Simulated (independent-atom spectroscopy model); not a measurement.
Model calculation of the refractive index n = 1 − δ + i β from Henke atomic scattering factors, independent atoms; the tables cover 30 eV to 30 keV.

The intended calculation: BaIn₂, density 6.179 g/cm³, photon energy 929.7 eV.

Problem. This was typed. What does the program do?

```yaml
formula: BaIn2
density: 6.179   # g/cm3
photon_energy: 0.9297   # eV
```

Solution. It refuses the input: photon energy outside the tables. The energy was typed in keV where eV is read. The sound input gives δ = 8.190e-04 and β = 6.195e-04.
